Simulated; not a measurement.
Crystal: InAs.

```
CELL_PARAMETERS angstrom
0.00000 2.87730 2.87730
2.87730 0.00000 2.87730
2.87730 2.87730 0.00000
ATOMIC_POSITIONS crystal
In 0.50000 0.50000 0.50000
As 0.00000 0.00000 0.00000
```

Measurements of this composition are mostly on another form, of space group No. 216.

* Program: an electronic-structure code
* Task: single point
* Functional: PBE
* Potentials or basis: all-electron LAPW, scalar-relativistic
* Cutoff: 221 eV (chosen from the basis error)
* Basis error allowed: 0.001 eV/atom
* k mesh: 8 × 8 × 8
* Occupations: fermi-dirac, width 0.05 eV
* Spin: no spin polarisation

On this cell: pressure -0.1 GPa; largest force zero by symmetry; band gap on the k mesh none (metal or under the smearing width).

The same run follows on a disturbed copy (atoms moved at random, drawn with an rms of 0.05 Å):

```
In As
1.0
     0.00000    2.87730    2.87730
     2.87730    0.00000    2.87730
     2.87730    2.87730    0.00000
In As
1 1
Direct
  0.50926 0.50685 0.49117
  0.01443 0.00044 0.99679
```

Problem. What does the disturbed cell give?

Solution. The energy (extrapolated to zero smearing) moves by +0.5 meV/atom; pressure 0.0 GPa; largest force 0.066 eV/Å; band gap on the k mesh none (metal or under the smearing width).

Forces in eV/Å, atoms in the order of the input:
```
In  -0.005  0.065 -0.007
As   0.005 -0.065  0.007
```

Stress tensor (GPa, compression positive):
```
-0.06  0.00  0.00
 0.00  0.03  0.00
 0.00  0.00 -0.06
```

Of two timed runs behind this (PBE single point; inputs of 2 atoms), the shorter took 5.2 s of wall time and the longer 64 s, on one thread of Intel Xeon 6975P-C (Granite Rapids). Launch command: `dft run input.yaml --threads 1 --pin off --max-ram 3072MiB --backend cpu --events-out ev --progress --plain --runs-dir out`. The hosts were shared, and the program was a development build.
